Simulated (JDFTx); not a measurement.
# SiRu under changes of volume

One of the cells (12.399 Å³/atom); the others are scaled copies at fixed shape and fractional positions:

```
CELL_PARAMETERS angstrom
2.91612 0.00000 0.00000
0.00000 2.91612 0.00000
0.00000 0.00000 2.91612
ATOMIC_POSITIONS crystal
Ru 0.00000 0.00000 0.00000
Si 0.50000 0.50000 0.50000
```

The cell comes from a database or a generator and needn't be the stable form of this composition.

| Item | Value |
| --- | --- |
| Program | JDFTx 1.7.0 (patched build) |
| Functional | PBEsol |
| Potentials or basis | PseudoDojo-SR-PBEsol-0.4.1-standard with smoothed tails |
| Cutoff | 1143 eV |
| Density cutoff | 9143 eV |
| k mesh | 9 × 9 × 9 |
| Occupations | fermi-dirac, width 0.05 eV |
| Spin | no spin polarisation |

```csv
volume (Å³/atom),energy over the lowest point (meV/atom),pressure (GPa)
11.655,?,?
11.903,14.49,10.9
12.151,2.51,4.5
12.399,0.00,-1.3
12.647,6.01,-6.5
12.895,19.63,-11.1
13.143,40.06,-15.3
```

Task: What does the run at 11.655 Å³/atom give?

Result: Energy over the lowest point 36.87 meV/atom; pressure 18.0 GPa.

Worked out: A Birch-Murnaghan fit of order 3 (a polynomial in V^(-2/3)) to the other rows has its minimum at 12.34 Å³/atom with B0 = V·E''(V) = 280 GPa and B' = 4.5. It gives 37.09 meV/atom at 11.655 Å³/atom, against the run's 36.87, and -dE/dV = 18.3 GPa, against 18.0.

Energies are extrapolated to zero smearing.

Run times: 7 timed runs behind this (PBEsol equation of state; inputs of 2 atoms) needed 32 to 57 s of wall time each (median 55 s), on one thread of Arm Neoverse V1. Launch command: `jdftx -c 1 -i SiRu.in -o SiRu.out`. The hosts were shared, so the times are rough.
